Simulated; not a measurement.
Crystal: EuNiGe3.

```xyz
5
Lattice="-2.1658 2.1658 4.9065 2.1658 -2.1658 4.9065 2.1658 2.1658 -4.9065" Properties=species:S:1:pos:R:3 pbc="T T T"
Eu    0.0000    0.0000    0.0160
Ge    0.0000    0.0000    5.7228
Ge    0.0000    2.1658    2.4275
Ge    2.1658    0.0000    2.4275
Ni    0.0000    0.0000    3.3947
```

The cell is a database's computed one.

| Item | Value |
| --- | --- |
| Program | unnamed code |
| Task | relaxation of cell and atoms |
| Functional | BLYP |
| Potentials or basis | built-in PAW |
| Cutoff | 420 eV (not typed: the program's choice for these potentials) |
| k mesh | 9 × 9 × 9 |
| Occupations | fermi-dirac, width 0.05 eV |
| Spin | collinear spin, ferromagnetic start |
| Starting moments | [7.0, 0.0, 0.0, 0.0, 1.0] μB |

At the start: volume 18.41 Å³/atom.

Question: How do energy, volume and symmetry change on relaxing?

Answer: It ends after 6 steps and the volume is 20.22 Å³/atom (+9.8 %); space group I4mm (No. 107, to 0.05 Å); moment 6.78 μB per cell.

The path:
| step | energy change (eV) | largest force (eV/Å) | volume (Å³) |
| --- | --- | --- | --- |
| 1 | 0.0000 | 0.1456 | 92.06 |
| 2 | -0.1861 | 0.1963 | 100.29 |
| 3 | -0.1931 | 0.0580 | 100.91 |
| 4 | -0.1938 | 0.0159 | 101.08 |
| 5 | -0.1939 | 0.0011 | 101.08 |
| 6 | -0.1980 | 0.0013 | 101.08 |

Final structure:
```
Eu Ge Ni
1.0
    -2.23801    2.23801    5.04514
     2.23801   -2.23801    5.04514
     2.23801    2.23801   -5.04514
Eu Ge Ni
1 3 1
Direct
  0.00312 0.00312 0.00000
  0.58122 0.58122 0.00000
  0.74814 0.24814 0.50000
  0.24814 0.74814 0.50000
  0.34488 0.34488 0.00000
```

Caveat: the plane-wave basis is chosen anew once the cell has moved, so the energies of steps on either side of that aren't comparable; without U or exact exchange the f levels are misplaced, which can close gaps and shift moments and volumes; the PAW data sets come from PBE, with cores solved anew for the run's functional, which leaves a small shift of forces and pressure.

The BLYP cell relaxation behind this (5 atoms in its input) took 4.4 min of wall time on 2 threads of Intel Xeon Platinum 8488C (Sapphire Rapids), with a peak memory of 0.86 GiB. The command was `dft run input.yaml --threads 2 --pin off --max-ram 5632MiB --backend cpu --events-out ev --progress --plain --runs-dir out`. The host was shared, and the program was a development build.
